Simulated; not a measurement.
**Choice of functional: V**

```
V
1.0
     0.00000    1.89500    1.89500
     1.89500    0.00000    1.89500
     1.89500    1.89500    0.00000
V
1
Direct
  0.00000 0.00000 0.00000
```

The cell is COD entry 1534881, as deposited and not checked against the literature; nothing was relaxed.

One fixed cell is solved with several functionals by full-potential LAPW, scalar-relativistically. A positive pressure means that the functional wants a larger cell.

Numerical set-up: a Γ-centred 16×16×16 k mesh, Fermi–Dirac smearing of 0.05 eV, basis error target 1 meV/atom, spin-polarised from start moments V 1.5 μB (the moments died away, and the run ended non-magnetic).

Problem. One of the runs gave P (GPa) = 1.58, lowest spin-up level at Γ above −25 eV, from the valence-band top or, without a gap, the Fermi level (eV) = -7.39. Which setting was it?
A. r²SCAN
B. PBE
C. PBEsol
D. LDA

Solution. A. The full set:
```
setting  P (GPa)  lowest spin-up level at Γ above −25 eV, from the valence-band top or, without a gap, the Fermi level (eV)
    PBE     3.90                                                                                                      -6.89
    LDA    -8.93                                                                                                      -6.82
 PBEsol    -3.00                                                                                                      -6.90
 r²SCAN     1.58                                                                                                      -7.39
```

Cost: 4 timed runs behind this needed 20 to 42 s of wall time each, on one thread of Intel Xeon 6975P-C (Granite Rapids), where recorded. Some hosts were shared with other jobs. The program was a development build.
